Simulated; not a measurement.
# InRh (Pm-3m): further runs

Runs on InRh. Level: PBE. Tasks: relaxation of cell and atoms.

Everything below comes from runs of the program. Logs are shortened: lines on timing, memory, paths and dates and some standing lists are left out, and cuts for length are marked.

**1. The structure**

It takes space group Pm-3m (No. 221, cubic). Conventional cell: a = 3.196 Å, b = 3.196 Å, c = 3.196 Å, α = 90.00°, β = 90.00°, γ = 90.00°. In (site symmetry m-3m) is surrounded by 8 Rh at 2.77 Å. Rh (site symmetry m-3m) has 8 In at 2.77 Å as nearest neighbours.

**2. Relaxation of cell and atoms, PBE**

Input file input.yaml:

```yaml
crystal:
  lattice:
    - [3.196, 0.0, 0.0]
    - [0.0, 3.196, 0.0]
    - [0.0, 0.0, 3.196]
  atoms:
    - { symbol: In, position: [0.5, 0.5, 0.5] }
    - { symbol: Rh, position: [0.0, 0.0, 0.0] }
hamiltonian:
  xc: pbe
  pseudopotentials: { kind: paw }
kpoints:
  mp_grid: { grid: [8, 8, 8] }
scf:
  occupations: { method: fermi_dirac, width: 0.05 }
output:
  forces: true
  stress: true
  eigenvalues: true
relax:
  f_tol: 0.01
  max_steps: 40
  cell: { stress_tol: 0.05 }
```

Potentials or basis: built-in PAW.

Launch:

```console
> dft run input.yaml --threads 2 --pin off --max-ram 5632MiB --backend cpu --events-out ev --progress --plain --runs-dir out
```

Output:

```text
Warning: RAYON_NUM_THREADS=2 ignored (pool sized by the plan → 2); use --threads N
Engine: dft, x86_64-unknown-linux-gnu
Pseudopotentials: kind: paw
Pseudopotential: In, paw, valence charge 13, recommended cutoff 420 eV (normal), In.paw
Pseudopotential: Rh, paw, valence charge 17, recommended cutoff 420 eV (normal), Rh.paw
Functional definition: PBE
  parameter kappa = 0.804
  parameter beta = 0.06672455060314922
  exchange = pbe_x(kappa = kappa, mu = beta*pi^2/3)
  correlation = pbe_c(beta = beta)
Crystal: 2 atoms, lattice volume = 32.645 Å³
Basis set: ecut = 420 eV, 619 PW (Γ), exchange–correlation on 48×48×48 points (8 copies of the dense FFT grid, shifted against one another)
Bands: 19, of which v1, the nominal top of the filled ones, is band 15 counted from 1 (14 counted from 0)
Symmetry: 48 space group operations
Space group: Pm-3m (ITA 221), of the structure as read, at distance tolerance 3.2e-5 Å
k-points: 35 of 512
Non-local potential: In, projectors of the file, l = 0: 2, l = 1: 2, l = 2: 2, l = 3: 2
Non-local potential: Rh, projectors of the file, l = 0: 3, l = 1: 2, l = 2: 2, l = 3: 1
PAW form: soft (Blöchl's): semilocal exchange-correlation on the pseudo side does not see the compensation charge
PAW one-centre angular grid: In, 590 points (default); XC on 64 Gauss nodes
PAW one-centre angular grid: Rh, 590 points (default); XC on 64 Gauss nodes
Initial density: superposition of atomic densities (neutral atoms: chi_scale 0, normalization atom), corrected by the library's trained network
Initial wavefunctions: pseudopotential atomic-orbital guess
Functional: x = pbe(κ = 0.804, μ = 0.2195149727645171), c = pbe(β = 0.06672455060314922)
SCF iter   1: F=—  HF=-12001.512431 eV  |F-HF|=—  |Δ(HF+E_count)|=         —  Δρ=1.44e-3  dr2=4.24e-4  ethr=1.77e-3  ⟨swp⟩=5.8  Hψ=2924  notcnv=0
preconditioner: auto → none  [metal: Δε(μ)=0.048 eV  Ē_g=13.746 eV  σ=0.050 eV  W_gap=0.24  n_scr=6 (ndim 8)  ℏωp=30.5 eV  f_vac=0.000  D(μ)=1.39/eV (n_scr^D=6)  sad-step TF]
SCF iter   2: F=—  HF=-12001.513090 eV  |F-HF|=—  |Δ(HF+E_count)|=   6.60e-4  Δρ=8.42e-4  dr2=1.83e-4  ethr=1.41e-6  ⟨swp⟩=3.0  Hψ=1622  notcnv=0
SCF iter   3: F=—  HF=-12001.513161 eV  |F-HF|=—  |Δ(HF+E_count)|=   7.04e-5  Δρ=1.82e-4  dr2=8.22e-6  ethr=6.09e-7  ⟨swp⟩=2.0  Hψ=1018  notcnv=0
SCF iter   4: F=—  HF=-12001.513150 eV  |F-HF|=—  |Δ(HF+E_count)|=   1.08e-5  Δρ=3.63e-5  dr2=1.84e-7  ethr=2.74e-8  ⟨swp⟩=2.0  Hψ=925  notcnv=0
iter 5 did not close the SCF: its close was put off for the readings that it lacked (scf_convergence_deferred on its scf_iter line)
SCF iter   5: F=-12001.513150 eV  HF=-12001.513150 eV  |F-HF|=3.50e-9  |Δ(HF+E_count)|=   1.77e-8  Δρ=1.00e-5  dr2=1.28e-8  ethr=6.12e-10  ⟨swp⟩=2.2  Hψ=1117  notcnv=0
SCF iter   6: F=-12001.513150 eV  HF=-12001.513150 eV  |F-HF|=9.09e-11  |Δ(HF+E_count)|=   5.54e-9  Δρ=1.48e-6  dr2=3.75e-10  ethr=4.27e-11  ⟨swp⟩=2.1  Hψ=2154  notcnv=0
SCF 1 converged in 6 iterations: F = -12001.513150 eV  dr2 = 3.75e-10
relax step   1: F+E_penalty+E_count = -12001.51315013 eV  Δ(F+E_penalty+E_count) = +0.000e0 eV  max|allowed force component| = 1.874e-29 eV/Å  Δτ_max = 0.0000 Å  P = +6.340 GPa  Ω = 32.645 Å³  (6 SCF iters, dr2 threshold 1.00e-7 eV, accepted)
Crystal: 2 atoms, lattice volume = 35.664 Å³
Basis set: ecut = 420 eV, 739 PW (Γ), exchange–correlation on 48×48×48 points (8 copies of the dense FFT grid, shifted against one another)
Initial density: handed on by an earlier stage of this run
Initial wavefunctions: those handed on with the density
iter 1 solved again at ethr=9.14e-5 eV; its pass at ethr=3.10e-3 eV (dr2=2.74e-2 eV) is discarded
SCF iter   1: F=—  HF=-12001.501925 eV  |F-HF|=—  |Δ(HF+E_count)|=         —  Δρ=7.72e-3  dr2=2.79e-2  ethr=9.14e-5  ⟨swp⟩=1.0  Hψ=3800  notcnv=0
preconditioner: auto → none  [metal: Δε(μ)=0.021 eV  Ē_g=13.097 eV  σ=0.050 eV  W_gap=0.10  n_scr=6 (ndim 8)  ℏωp=29.2 eV  f_vac=0.000  D(μ)=1.52/eV (n_scr^D=18)]
SCF iter   2: F=—  HF=-12001.497577 eV  |F-HF|=—  |Δ(HF+E_count)|=   4.35e-3  Δρ=2.16e-3  dr2=1.73e-3  ethr=9.14e-5  ⟨swp⟩=2.1  Hψ=882  notcnv=0
SCF iter   3: F=—  HF=-12001.497394 eV  |F-HF|=—  |Δ(HF+E_count)|=   1.82e-4  Δρ=5.45e-4  dr2=7.62e-5  ethr=5.75e-6  ⟨swp⟩=1.5  Hψ=687  notcnv=0
SCF iter   4: F=—  HF=-12001.497406 eV  |F-HF|=—  |Δ(HF+E_count)|=   1.19e-5  Δρ=6.10e-5  dr2=5.60e-7  ethr=2.54e-7  ⟨swp⟩=2.3  Hψ=821  notcnv=0
iter 5 did not close the SCF: its close was put off for the readings that it lacked (scf_convergence_deferred on its scf_iter line)
SCF iter   5: F=-12001.497406 eV  HF=-12001.497406 eV  |F-HF|=1.82e-9  |Δ(HF+E_count)|=   1.41e-7  Δρ=2.22e-5  dr2=5.46e-8  ethr=1.87e-9  ⟨swp⟩=2.0  Hψ=1093  notcnv=0
SCF iter   6: F=-12001.497406 eV  HF=-12001.497406 eV  |F-HF|=2.91e-9  |Δ(HF+E_count)|=   2.20e-8  Δρ=2.81e-6  dr2=3.82e-9  ethr=1.82e-10  ⟨swp⟩=1.8  Hψ=2167  notcnv=0
SCF 2 converged in 6 iterations: F = -12001.497406 eV  dr2 = 3.82e-9
[... 52 lines left out ...]
SCF iter   6: F=-12001.537257 eV  HF=-12001.537257 eV  |F-HF|=0.00e0  |Δ(HF+E_count)|=    0.00e0  Δρ=1.20e-8  dr2=2.50e-14  ethr=1.00e-12  ⟨swp⟩=1.0  Hψ=665  notcnv=0
SCF iter   7: F=-12001.537257 eV  HF=-12001.537257 eV  |F-HF|=3.64e-12  |Δ(HF+E_count)|=    0.00e0  Δρ=1.51e-9  dr2=3.94e-16  ethr=1.00e-12  ⟨swp⟩=1.0  Hψ=1470  notcnv=0
SCF 6 converged in 7 iterations: F = -12001.537257 eV  dr2 = 3.94e-16
relax step   6: F+E_penalty+E_count = -12001.53725694 eV  Δ(F+E_penalty+E_count) = -1.126e-5 eV  max|allowed force component| = 5.522e-30 eV/Å  Δτ_max = 0.0000 Å  P = +0.001 GPa  Ω = 33.913 Å³  energy of the carried Pulay correction = +8.508e-6 eV  (7 SCF iters, dr2 threshold 9.76e-9 eV, accepted)
iter 1 solved again at ethr=5.57e-9 eV; its pass at ethr=3.10e-3 eV (dr2=1.67e-6 eV) is discarded
SCF iter   1: F=—  HF=-12001.537258 eV  |F-HF|=—  |Δ(HF+E_count)|=         —  Δρ=3.13e-7  dr2=8.15e-12  ethr=5.57e-9  ⟨swp⟩=4.1  Hψ=5121  notcnv=0
eigensolver tolerance schedule: the retry pair's looser diagonalisation over-reported the residual by 204931.68 of it (diagonalisation noise at 0.58 of the residual, at the tolerance the schedule requests for it); recorded, not acted on — ethr = c·dr2/N_el stays at c = 1.0e-1
iter 2 did not close the SCF: its close was put off for the readings that it lacked (scf_convergence_deferred on its scf_iter line)
SCF iter   2: F=-12001.537257 eV  HF=-12001.537257 eV  |F-HF|=0.00e0  |Δ(HF+E_count)|=   8.92e-7  Δρ=1.82e-7  dr2=4.35e-12  ethr=1.00e-12  ⟨swp⟩=2.9  Hψ=1369  notcnv=0
iter 3 did not close the SCF: its close was put off for the readings that it lacked (scf_convergence_deferred on its scf_iter line)
SCF iter   3: F=-12001.537257 eV  HF=-12001.537257 eV  |F-HF|=3.64e-12  |Δ(HF+E_count)|=  3.64e-12  Δρ=1.11e-7  dr2=1.23e-12  ethr=1.00e-12  ⟨swp⟩=1.0  Hψ=665  notcnv=0
iter 4 did not close the SCF: its close was put off for the readings that it lacked (scf_convergence_deferred on its scf_iter line)
SCF iter   4: F=-12001.537257 eV  HF=-12001.537257 eV  |F-HF|=3.64e-12  |Δ(HF+E_count)|=  3.64e-12  Δρ=7.26e-8  dr2=4.50e-13  ethr=1.00e-12  ⟨swp⟩=1.0  Hψ=665  notcnv=0
iter 5 did not close the SCF: its close was put off for the readings that it lacked (scf_convergence_deferred on its scf_iter line)
SCF iter   5: F=-12001.537257 eV  HF=-12001.537257 eV  |F-HF|=5.46e-12  |Δ(HF+E_count)|=  1.82e-12  Δρ=4.85e-8  dr2=1.92e-13  ethr=1.00e-12  ⟨swp⟩=1.0  Hψ=665  notcnv=0
SCF iter   6: F=-12001.537257 eV  HF=-12001.537257 eV  |F-HF|=3.64e-12  |Δ(HF+E_count)|=  1.82e-12  Δρ=3.28e-8  dr2=8.73e-14  ethr=1.00e-12  ⟨swp⟩=2.9  Hψ=2122  notcnv=0
SCF 7 converged in 6 iterations: F = -12001.537257 eV  dr2 = 8.73e-14
relax step   7: F+E_penalty+E_count = -12001.53725694 eV  Δ(F+E_penalty+E_count) = -7.276e-12 eV  max|allowed force component| = 3.155e-30 eV/Å  Δτ_max = 0.0000 Å  P = +0.000 GPa  Ω = 33.913 Å³  stress off target by 4.93e-4 GPa  SCF on the basis re-selected at this cell (its energy is not comparable with the rows above)  (6 SCF iters)
basis re-selected at this cell: Δ(F+E_penalty+E_count) = -7.276e-12 eV, ΔP = -0.000 GPa vs the last step (what re-selecting the basis moved, of the pressure what is left beyond the Pulay correction that the steps carried, after the strain that the cell walked since its last selection, with what the two solves' SCF thresholds leave and, on support functions, any second-order correction that the steps lacked; it is no measure of the basis error at this ecutwfc). This SCF's stress stands 4.93e-4 GPa from its target on what of the cell is left free (relax.cell.stress_tol is 5.00e-2 GPa) and its largest allowed force component is 3.16e-30 eV/Å (relax.f_tol is 1.00e-2 eV/Å): within both
SCF converged after 6 iterations
Free energy (F): -12001.537257 eV
Harris-Foulkes:  -12001.537257 eV  (|F-HF|=3.64e-12)
Internal energy: -12001.526328 eV  (E = F + TS)
E sigma→0 (E₀):  -12001.531792 eV
Entropy (-TS):   -0.010929 eV (-5.465 meV/atom)
Fermi energy:    17.376254 eV
--- Per-component energies (eV) ---
  E_band       = -95.660688
  E_kinetic    = 821.479997
  E_local      = -2688.946415  (includes V_loc(G=0)·N_el)
  E_nonlocal   = 725.271994
  E_hartree    = 1002.637765
  E_xc         = -437.760345
  E_vxc        = -378.798295  (∫ρ·V_xc dr)
  E_paw        = -7745.297821  (= ΣΔE_a)
  E_vpaw       = -579.944387  (= ΣTr[D̂ρ^β])
  E_aug_tail   = 0.000898  (compensation charges beyond the density's cutoff)
  E_ewald      = -3678.912401
  E_smearing   = -0.010929  (= −TS)
  E_closure    = -0.000000  (closes the sum)
  Σ components = -12001.537257   (vs F -12001.537257, Δ=0.00e0)
--- Forces (eV/Å), atoms counted from 1 ---
  atom   1  In     0.00000000     0.00000000    -0.00000000
  atom   2  Rh     0.00000000    -0.00000000     0.00000000
  max |Σ_I F_I| component: 6.31e-30 eV/Å
--- Stress (GPa, compression-positive) ---
        0.000493       0.000000       0.000000
        0.000000       0.000493      -0.000000
       -0.000000      -0.000000       0.000493
  P = ⅓ Tr σ = 0.0005 GPa (0.005 kbar)
--- Band table (eV; the first three rows and the last of 35) ---
  k-point 0: bands = ["-60.7258", "-28.6450", "-28.6450", "-28.6450", "2.4486", "2.4486", "2.8986", "2.8986", "2.8986", "7.2250", "14.1521", "14.1521", "16.1895", "16.1895", "16.1895", "21.8842", "21.8842", "21.8842", "27.8254"]
  k-point 1: bands = ["-60.7253", "-28.6534", "-28.6443", "-28.6443", "2.4585", "2.5057", "2.8823", "2.8823", "2.9040", "7.4838", "14.1549", "14.1755", "15.9388", "15.9388", "16.1754", "20.5109", "22.4518", "22.4518", "28.1837"]
  k-point 2: bands = ["-60.7242", "-28.6738", "-28.6429", "-28.6429", "2.4826", "2.6433", "2.8431", "2.8431", "2.9171", "8.2521", "13.9796", "14.1614", "15.4396", "15.4396", "16.1416", "18.4961", "23.9005", "23.9005", "28.0350"]
  k-point 34: bands = ["-60.7167", "-28.6913", "-28.6913", "-28.6913", "2.6114", "2.6114", "2.6114", "3.1367", "3.1367", "12.8245", "12.8245", "12.8245", "16.9209", "16.9209", "17.5090", "21.5733", "21.5733", "21.5733", "22.8445"]
--- Relaxed structure (5 steps of the walk, 4 accepted, 2 SCFs on fresh bases) ---
  F+E_penalty+E_count = -12001.53725694 eV   max|allowed force component| = 3.155e-30 eV/Å   (the final SCF, on the basis selected at the relaxed cell)
  cell:  # Å, volume = 33.9129 Å³
    - [3.2368425021106244, 4.81482486096809e-34, 3.209883240645393e-35]
    - [4.81482486096809e-34, 3.2368425021106244, -1.6049416203226965e-35]
    - [1.6049416203226964e-34, -1.6049416203226965e-35, 3.2368425021106244]
  atoms:
    - { symbol: In, position: [0.5, 0.5, 0.5] }
    - { symbol: Rh, position: [6.583230224607561e-48, 7.421744643460014e-48, 2.854517170561544e-48] }
```

It took 6.4 s on 2 threads of Intel Xeon Platinum 8259CL at 2.50GHz (Skylake/Cascade Lake), shared host; peak memory 0.4 GiB.

Results:

| Quantity | Value |
| --- | --- |
| Free energy | -12001.5373 eV |
| Relaxed volume | 16.96 Å³/atom |
| Relaxed cell | a = 3.237 Å, b = 3.237 Å, c = 3.237 Å, α = 90.00°, β = 90.00°, γ = 90.00° |
| Space group after relaxing (to 0.05 Å) | Pm-3m (No. 221) |
| Energy gained by relaxing | 12.1 meV/atom |
| Ionic steps | 6 |
| Pressure after relaxing | 0.0 GPa |
| Band gap on the k mesh | none (metal or under the smearing width) |

Step by step:
```
step  energy change (eV)  largest force (eV/Å)  volume (Å³)
   1              0.0000                0.0000        32.65
   2             -0.0230                0.0000        34.06
   3             -0.0233                0.0000        33.93
   4             -0.0241                0.0000        33.93
   5             -0.0241                0.0000        33.91
   6             -0.0241                0.0000        33.91
```

Final structure:
```cif
data_structure
_symmetry_space_group_name_H-M 'P 1'
_symmetry_Int_Tables_number 1
_cell_length_a 3.2368
_cell_length_b 3.2368
_cell_length_c 3.2368
_cell_angle_alpha 90.000
_cell_angle_beta 90.000
_cell_angle_gamma 90.000
_cell_volume 33.91
loop_
_atom_site_label
_atom_site_type_symbol
_atom_site_fract_x
_atom_site_fract_y
_atom_site_fract_z
_atom_site_occupancy
In1 In 0.50000 0.50000 0.50000 1
Rh1 Rh 0.00000 0.00000 0.00000 1
```

Levels at points of the mesh, in eV from the Fermi level:
```csv
k point,band 12,band 13,band 14,band 15,band 16,band 17,band 18,band 19
"(0.00, 0.00, 0.00)",-3.22,-1.19,-1.19,-1.19,4.51,4.51,4.51,10.45
"(0.00, 0.00, -0.50)",-3.21,-2.49,-2.49,-1.28,0.02,9.97,10.40,10.40
"(0.00, -0.50, -0.50)",-2.21,-2.21,-1.73,-1.73,-0.51,2.69,3.45,9.72
"(-0.50, -0.50, -0.50)",-4.55,-0.46,-0.46,0.13,4.20,4.20,4.20,5.47
```

Caveat: the plane-wave basis is chosen anew once the cell has moved, so the energies of steps on either side of that aren't comparable.

**3. Relaxation of cell and atoms, PBE, target pressure 2 GPa, at which the enthalpy is minimised**

input.yaml, as its differences from that of step 2:

```diff
@@ -22,2 +22,2 @@
   max_steps: 40
-  cell: { stress_tol: 0.05 }
+  cell: { stress_tol: 0.05, p_target: 2.0 }
```

Potentials or basis: built-in PAW.

Launch:

```console
> dft run input.yaml --threads 2 --pin off --max-ram 5632MiB --backend cpu --events-out ev --progress --plain --runs-dir out
```

Wall time 4.5 s (2 threads of Intel Xeon Platinum 8259CL at 2.50GHz (Skylake/Cascade Lake), shared host); peak memory 0.39 GiB.

The run converged. Its results:

```
Free energy                                            : -12001.5347 eV
Relaxed volume                                         : 16.74 Å³/atom
Relaxed cell                                           : a = 3.223 Å, b = 3.223 Å, c = 3.223 Å, α = 90.00°, β = 90.00°, γ = 90.00°
Space group after relaxing (to 0.05 Å)                 : Pm-3m (No. 221)
Energy change on relaxing (the enthalpy is what falls) : -10.8 meV/atom
Ionic steps                                            : 4
Pressure after relaxing                                : 2.0 GPa
Band gap on the k mesh                                 : none (metal or under the smearing width)
```

The path:
```
step  energy change (eV)  largest force (eV/Å)  volume (Å³)
   1              0.0000                0.0000        32.65
   2             -0.0216                0.0000        33.55
   3             -0.0210                0.0000        33.49
   4             -0.0215                0.0000        33.49
```

Final structure:
```
In Rh
1.0
     3.22320    0.00000    0.00000
     0.00000    3.22320    0.00000
     0.00000    0.00000    3.22320
In Rh
1 1
Direct
  0.50000 0.50000 0.50000
  0.00000 0.00000 0.00000
```

Levels at points of the mesh, in eV from the Fermi level:
```
              k point  band 12  band 13  band 14  band 15  band 16  band 17  band 18  band 19
   (0.00, 0.00, 0.00)    -3.29    -1.21    -1.21    -1.21     4.53     4.53     4.53    10.63
  (0.00, 0.00, -0.50)    -3.27    -2.54    -2.54    -1.31     0.02    10.02    10.52    10.52
 (0.00, -0.50, -0.50)    -2.26    -2.26    -1.76    -1.76    -0.52     2.76     3.51     9.81
(-0.50, -0.50, -0.50)    -4.64    -0.46    -0.46     0.19     4.22     4.22     4.22     5.53
```

Caveat: the plane-wave basis is chosen anew once the cell has moved, so the energies of steps on either side of that aren't comparable. Zero-point motion and thermal expansion aren't in these numbers.

[end of part 1 of 2]
